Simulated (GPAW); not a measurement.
**GaSe in GPAW: convergence with convergence criteria**

GaSe:

```
Se Ga
1.0
     3.74200    0.00000    0.00000
    -1.87100    3.24067    0.00000
     0.00000    0.00000   15.91900
Se Ga
4 4
Direct
  0.66667 0.33333 0.40000
  0.33333 0.66667 0.90000
  0.66667 0.33333 0.10000
  0.33333 0.66667 0.60000
  0.66667 0.33333 0.82300
  0.33333 0.66667 0.32300
  0.66667 0.33333 0.67700
  0.33333 0.66667 0.17700
```

| Property | Result |
| --- | --- |
| Program | GPAW 26.7.0 |
| Task | convergence study |
| Functional | LDA |
| Potentials or basis | the program's PAW data sets (release 1.2.1) made for this functional |
| Cutoff | 600 eV |
| Basis | pw |
| k mesh | 5 × 5 × 1 |
| Occupations | fermi-dirac, width 0.05 eV |
| Spin | no spin polarisation |

These are the settings of the first run; the series varies convergence criteria, with any setting tied to it.

Hardware: 1 thread of Intel(R) Xeon(R) Platinum 8488C (Sapphire Rapids), with other jobs on the host.

```csv
convergence criteria,"energy less the tightest run, at zero smearing (meV/atom)",SCF cycles,CPU time (s),peak memory (GiB)
density=0.001 energy=0.01 eigenstates=0.0001,0.00,9,15,0.24
default,0.00,10,18,0.24
density=1e-05 energy=1e-05,0.00,11,23,0.24
density=1e-05 forces=0.0001,0.00,13,23,0.24
density=1e-06 energy=1e-06 eigenstates=1e-10,0.00,13,23,0.24
```

Against the tightest run, the energy stays within 1 meV/atom from density=0.001 energy=0.01 eigenstates=0.0001 on. The tightest run that finished is the yardstick and may itself not be fully converged.

Caveat, for the tightest run too: the k mesh is coarse.
